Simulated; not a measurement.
A run on Ti5Al2C3 that went wrong

The input below was meant for crystalline Ti5Al2C3, with PBE, plane waves and PAW.

```yaml
crystal:
  lattice:
    - [2.9036941311, 1.6764485883, 30.6254278995]
    - [-2.9036941311, 1.6764485883, 30.6254278995]
    - [0.0, -3.3528971764, 30.6254278996]
  atoms:
    - { symbol: Ti, position: [0.5, 0.5, 0.5] }
    - { symbol: Ti, position: [0.784806, 0.784806, 0.784806] }
    - { symbol: Ti, position: [0.690151, 0.690151, 0.690151] }
    - { symbol: Ti, position: [0.309849, 0.309849, 0.309849] }
    - { symbol: Ti, position: [0.215194, 0.215194, 0.215194] }
    - { symbol: Al, position: [0.596098, 0.596098, 0.596098] }
    - { symbol: Al, position: [0.403902, 0.403902, 0.403902] }
    - { symbol: C, position: [0.860022, 0.860022, 0.860022] }
    - { symbol: C, position: [0.139978, 0.139978, 0.139978] }
    - { symbol: C, position: [0.0, 0.0, 0.0] }
basis:
  ecutwfc: 420
kpoints:
  mp_grid: { grid: [6, 6, 6] }
hamiltonian:
  xc: pbe
scf:
  occupations: { method: gaussian, width: 0.1 }
  max_iter: 74
output:
  forces: true
  stress: true
  eigenvalues: true
```

Command:

```bash
dft run input.yaml --threads 2 --pin off --max-ram 5120MiB --backend cpu --events-out ev --progress --plain --runs-dir out
```

Output, shortened (HF is the Harris–Foulkes energy, dr2 the density residual in eV):

```text
basis.fft_grid_basis auto: the FFT boxes are laid along the combinations [[1, 0, -1], [0, 1, -1], [0, 0, 1]] of the cell's own vectors, 5.807, 5.807 and 30.808 Å long. The dense box has 40×40×216 points. Along the cell's own vectors, as sized, it would have 216×216×216, 29.16 times as many. Of the 12 symmetry operations that the crystal satisfies within crystal.symmetry.tolerance (time reversal apart …
band count auto-derived: 60, from the close of a first SCF at 49 (N_el = 78.0; filled up to band 39; 49 by the electrons, moments and atoms)
Pseudopotential: Ti, paw, valence charge 12, recommended cutoff 420 eV (normal)
Pseudopotential: Al, paw, valence charge 3, recommended cutoff 420 eV (normal)
Pseudopotential: C, paw, valence charge 4, recommended cutoff 420 eV (normal)
Crystal: 10 atoms, lattice volume = 894.488 Å³
Basis set: ecut = 420 eV, 17491 PW (Γ), FFT grids on a1−a3, a2−a3, a3, exchange–correlation on 80×80×432 points (8 copies of the dense FFT grid, shifted against one another)
Bands: 49, of which v1, the nominal top of the filled ones, is band 39 counted from 1 (38 counted from 0)
Symmetry: 12 space group operations
Space group: R-3m (ITA 166), of the structure as read, at distance tolerance 9.6e-5 Å
k-points: 32 of 216
Initial density: superposition of atomic densities, corrected by the library's trained network
SCF iter   1: HF=-14273.653308 eV  Δρ=6.03e-2  dr2=4.05e2
SCF iter   2: HF=-14315.745346 eV  Δρ=1.72e-1  dr2=9.70e2  recentre
SCF iter   3: HF=-14275.087697 eV  Δρ=5.22e-2  dr2=1.99e2
SCF iter   4: HF=-14273.352596 eV  Δρ=4.55e-2  dr2=1.13e2
   ...
SCF iter  52: HF=-14270.687741 eV  Δρ=5.49e-6  dr2=1.05e-6  recentre
SCF iter  53: HF=-14270.687742 eV  Δρ=1.67e-5  dr2=9.15e-6
SCF iter  54: F=-14270.687741 eV  HF=-14270.687741 eV  Δρ=1.11e-6  dr2=7.02e-8
SCF 1, on 49 bands, converged in 54 iterations: F = -14270.687741 eV; the run's SCF on all bands comes behind
The result of the SCF on 49 bands, without a stress, told ahead of the SCF on all bands, whose result is the run's:
SCF converged after 54 iterations
Free energy (F): -14270.687741 eV
E sigma→0 (E₀):  -14270.479920 eV
Entropy (-TS):   -0.415643 eV (-41.564 meV/atom)
Fermi energy:    -1.010764 eV
--- Forces (eV/Å), atoms counted from 1 ---
  atom   1  Ti    -0.00000000     0.00000000     0.00000000
  atom   2  Ti    -0.00000000     0.00000000     0.99404197
  atom   3  Ti    -0.00000000    -0.00000000    -0.83737319
  atom   4  Ti     0.00000000     0.00000000     0.83737319
  atom   5  Ti     0.00000000    -0.00000000    -0.99404197
  atom   6  Al     0.00000000     0.00000000     0.03089942
  atom   7  Al    -0.00000000    -0.00000000    -0.03089942
  atom   8  C     -0.00000000     0.00000000     0.33158103
  atom   9  C      0.00000000    -0.00000000    -0.33158103
  atom  10  C      0.00000000     0.00000000     0.00000000
```

Problem. Which fault does the input hold?
A. A Hubbard U on a shell that the atom lacks
B. A cutoff far under the potentials' need
C. Lattice vectors in bohr read as angstrom
D. An atom listed twice
E. A total moment locked at a wrong value

Solution. C. Every length is 1.89 times too long, so the atoms are nearly free. The cure is the vectors in angstrom.

The change to the input (which also takes the mesh and iteration limit of the reference run):

```diff
 crystal:
   lattice:
-    - [2.9036941311, 1.6764485883, 30.6254278995]
-    - [-2.9036941311, 1.6764485883, 30.6254278995]
-    - [0.0, -3.3528971764, 30.6254278996]
+    - [1.5365681492, 0.8871380346, 16.2062720596]
+    - [-1.5365681492, 0.8871380346, 16.2062720596]
+    - [0.0, -1.7742760691, 16.2062720596]
 kpoints:
-  mp_grid: { grid: [6, 6, 6] }
+  mp_grid: { grid: [12, 12, 12] }
 scf:
-  max_iter: 74
```

The mended run converges, with a pressure of 0.36 GPa, a largest force of 0.172 eV/Å, no gap. The faulty run's energy lay 6.32 eV per atom higher.

Time of the mended run: 98 s on 2 threads of Arm Neoverse N1 (shared host), peak memory 1 GiB.